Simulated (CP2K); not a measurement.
Set up this calculation in CP2K 2026.2, as the native input.

```
Task                                   : band structure
Functional                             : PBE
Potentials or basis                    : POTENTIAL_UZH Si GTH-PBE-q4, O GTH-PBE-q6; DZVP-MOLOPT-PBE-GTH basis
Density cutoff                         : 9524 eV
k mesh                                 : 5 × 5 × 3
Occupations                            : fermi-dirac, width 0.05 eV
Spin                                   : no spin polarisation
SCF solver                             : diagonalisation with k points
Quickstep method                       : GPW
EPS_DEFAULT                            : 1.0E-10
EPS_SCF                                : 1.0E-6
MAX_SCF                                : 100
SCF_GUESS                              : ATOMIC
k points reduced by the point group    : yes
Mesh centred on Gamma                  : yes
CHOLESKY                               : OFF
EPS_EIGVAL                             : 1.0E-7
MIXING METHOD                          : BROYDEN_MIXING
MIXING ALPHA                           : 0.4
NBUFFER                                : 8
NGRIDS                                 : 5
Basis sets                             : Si DZVP-MOLOPT-PBE-GTH-q4, O DZVP-MOLOPT-PBE-GTH-q6
Potentials                             : Si GTH-PBE-q4 of POTENTIAL_UZH, O GTH-PBE-q6 of POTENTIAL_UZH
ADDED_MOS                              : [30]
Points a segment of the path (NPOINTS) : 8
Bands added on the path                : 2
MPI ranks                              : 2
REL_CUTOFF (Ry)                        : 60 Ry
MIXING BETA (1/bohr)                   : 1.5 1/bohr
CUTOFF of the grids                    : 700 Ry
```

Crystal: SiO2.

```
CELL_PARAMETERS angstrom
5.06907 0.00000 0.00000
-2.53454 4.38995 0.00000
0.00000 0.00000 8.55849
ATOMIC_POSITIONS crystal
Si 0.33333 0.66667 0.43713
Si 0.33333 0.66667 0.06287
Si 0.66667 0.33333 0.56287
Si 0.66667 0.33333 0.93713
O 0.42126 0.00000 0.00000
O 0.33333 0.66667 0.25000
O 0.66667 0.33333 0.75000
O 0.00000 0.57874 0.50000
O 0.57874 0.57874 0.00000
O 0.57874 0.00000 0.50000
O 0.42126 0.42126 0.50000
O 0.00000 0.42126 0.00000
```

The cell comes from a database or a generator and needn't be the stable form of this composition.

These files were run (other wordings do the same):

sio2_bands.inp

```
&GLOBAL
  PROJECT sio2_bands
  RUN_TYPE ENERGY_FORCE
  PRINT_LEVEL LOW
&END GLOBAL
&FORCE_EVAL
  METHOD QS
  STRESS_TENSOR ANALYTICAL
  &DFT
    BASIS_SET_FILE_NAME BASIS_MOLOPT_UZH
    POTENTIAL_FILE_NAME POTENTIAL_UZH
    &MGRID
      CUTOFF 700
      REL_CUTOFF 60
      NGRIDS 5
    &END MGRID
    &QS
      METHOD GPW
      EPS_DEFAULT 1.0E-10
    &END QS
    &KPOINTS
      SCHEME MONKHORST-PACK 5 5 3
      GAMMA_CENTERED T
      SYMMETRY T
      SYMMETRY_BACKEND SPGLIB
    &END KPOINTS
    &SCF
      SCF_GUESS ATOMIC
      EPS_SCF 1.0E-6
      MAX_SCF 100
      ADDED_MOS 30
      CHOLESKY OFF
      EPS_EIGVAL 1.0E-7
      &DIAGONALIZATION ON
        ALGORITHM STANDARD
      &END DIAGONALIZATION
      &MIXING ON
        METHOD BROYDEN_MIXING
        ALPHA 0.4
        BETA 1.5
        NBUFFER 8
      &END MIXING
      &SMEAR ON
        METHOD FERMI_DIRAC
        ELECTRONIC_TEMPERATURE 580.23
      &END SMEAR
    &END SCF
    &XC
      &XC_FUNCTIONAL PBE
      &END XC_FUNCTIONAL
    &END XC
    &PRINT
      &KPOINTS ON
      &END KPOINTS
      &MULLIKEN ON
      &END MULLIKEN
      &MO ON
        ENERGIES T
        OCCUPATION_NUMBERS T
        &EACH
          QS_SCF 0
        &END EACH
        ADD_LAST NUMERIC
      &END MO
      &BAND_STRUCTURE
        FILE_NAME bands.bs
        ADDED_MOS 2
        &KPOINT_SET
          UNITS B_VECTOR
          NPOINTS 8
          SPECIAL_POINT GAMMA 0.00000000 0.00000000 0.00000000
          SPECIAL_POINT M 0.50000000 0.00000000 0.00000000
          SPECIAL_POINT K 0.33333333 0.33333333 0.00000000
          SPECIAL_POINT GAMMA 0.00000000 0.00000000 0.00000000
          SPECIAL_POINT A 0.00000000 0.00000000 0.50000000
          SPECIAL_POINT L 0.50000000 0.00000000 0.50000000
          SPECIAL_POINT H 0.33333333 0.33333333 0.50000000
          SPECIAL_POINT A 0.00000000 0.00000000 0.50000000
        &END KPOINT_SET
        &KPOINT_SET
          UNITS B_VECTOR
          NPOINTS 8
          SPECIAL_POINT L 0.50000000 0.00000000 0.50000000
          SPECIAL_POINT M 0.50000000 0.00000000 0.00000000
        &END KPOINT_SET
        &KPOINT_SET
          UNITS B_VECTOR
          NPOINTS 8
          SPECIAL_POINT K 0.33333333 0.33333333 0.00000000
          SPECIAL_POINT H 0.33333333 0.33333333 0.50000000
        &END KPOINT_SET
      &END BAND_STRUCTURE
    &END PRINT
  &END DFT
  &SUBSYS
    &CELL
      A 5.0690738885 0.0000000000 0.0000000000
      B -2.5345369442 4.3899467611 0.0000000000
      C 0.0000000000 0.0000000000 8.5584885400
      PERIODIC XYZ
    &END CELL
    &COORD
      SCALED
      Si  0.3333333333 0.6666666667 0.4371258000
      Si  0.3333333333 0.6666666667 0.0628742000
      Si  0.6666666667 0.3333333333 0.5628742000
      Si  0.6666666667 0.3333333333 0.9371258000
      O   0.4212587450 0.0000000000 0.0000000000
      O   0.3333333333 0.6666666667 0.2500000000
      O   0.6666666667 0.3333333333 0.7500000000
      O   0.0000000000 0.5787412550 0.5000000000
      O   0.5787412550 0.5787412550 0.0000000000
      O   0.5787412550 0.0000000000 0.5000000000
      O   0.4212587450 0.4212587450 0.5000000000
      O   0.0000000000 0.4212587450 0.0000000000
    &END COORD
    &KIND Si
      BASIS_SET DZVP-MOLOPT-PBE-GTH-q4
      POTENTIAL GTH-PBE-q4
    &END KIND
    &KIND O
      BASIS_SET DZVP-MOLOPT-PBE-GTH-q6
      POTENTIAL GTH-PBE-q6
    &END KIND
    &PRINT
      &ATOMIC_COORDINATES ON
      &END ATOMIC_COORDINATES
      &CELL ON
      &END CELL
    &END PRINT
  &END SUBSYS
  &PRINT
    &FORCES ON
    &END FORCES
    &STRESS_TENSOR ON
    &END STRESS_TENSOR
  &END PRINT
&END FORCE_EVAL
```

Potentials or basis: POTENTIAL_UZH Si GTH-PBE-q4, O GTH-PBE-q6; DZVP-MOLOPT-PBE-GTH basis.

The run is started by

```bash
$ OMP_NUM_THREADS=1 mpirun -n 2 cp2k.psmp -i sio2_bands.inp -o sio2_bands.out
```

Results of the run:

The pressure is 4.1 GPa, the largest force is 0.295 eV/Å and the band gap along the path is 6.38 eV, direct. The mulliken charges are Si +0.99; O -0.50, -0.46 e.

Caveat: Mulliken charges move with the basis; the basis of atomic orbitals isn't converged, which shifts pressures, moduli and gaps.

Run time: 36 s on 2 MPI ranks on Arm Neoverse V1, on a shared host.
